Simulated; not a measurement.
## Stress against strain in CuI

```yaml
crystal:
  lattice:
    - [3.73317, -3.71109, 0.00000]
    - [3.73317, 3.71109, 0.00000]
    - [0.00000, 0.00000, 4.30700]
  atoms:
    - { symbol: Cu, position: [0.42044, 0.57956, 0.75000] }
    - { symbol: Cu, position: [0.57956, 0.42044, 0.25000] }
    - { symbol: I, position: [0.77004, 0.22996, 0.75000] }
    - { symbol: I, position: [0.22996, 0.77004, 0.25000] }
```

Atoms are numbered in the order listed.

The cell is the one relaxed in the Materials Project (mp-1007922), not relaxed further here; entries there can be hypothetical.

No spin–orbit coupling, which matters for the heavy atoms here.

The calculation used DFT, LDA, all-electron LAPW, scalar-relativistic.

Settings: a Γ-centred 5×5×6 k mesh, Fermi–Dirac smearing of 0.02 eV, basis error target 0.5 meV/atom, no spin polarisation.

The strain is applied along the Cartesian axes of the cell as listed (the other components stay zero). Fractional coordinates are held (clamped ions).

σ is the change of stress from the unstrained cell, whose pressure is -3.04 GPa (positive in compression); in σ tension is positive, so slopes are stress–strain coefficients at that pressure.

Only quantities that a quadratic follows smoothly over the whole series are listed; rougher ones are left out.

```
    εzz  σzz (GPa)  σxx (GPa)
-0.0300      -3.77      -0.23
-0.0100      -1.14      -0.08
 0.0000       0.00       0.00
 0.0100       1.03       0.08
 0.0200       1.95       0.15
 0.0300       2.78       0.23
```

Task: Fit the series and read off the stiffness at zero strain.

Result: Least-squares fits y = p0 + p1 x + p2 x² to the rows give σzz (GPa): p1 = 109, p2 = -550; σxx (GPa): p1 = 7.67, p2 = -9.7e-14. So C33 = 109 GPa and C13 = 8 GPa, for these axes.

Task: One run, at εzz = -0.0200, is withheld. Predict its row.

Result: The fits give -2.40, -0.15; the run gave -2.39, -0.16.

Run times: 7 timed runs behind this (inputs of 4 atoms) needed 1.9 to 3.3 min of wall time each (median 2.2 min), on one thread of Arm Neoverse V2. Launch command: `dft run input.yaml --threads 1 --pin off --max-ram 6144MiB --backend cpu --events-out ev --progress --plain --runs-dir out`. The hosts were shared, and the program was a development build.
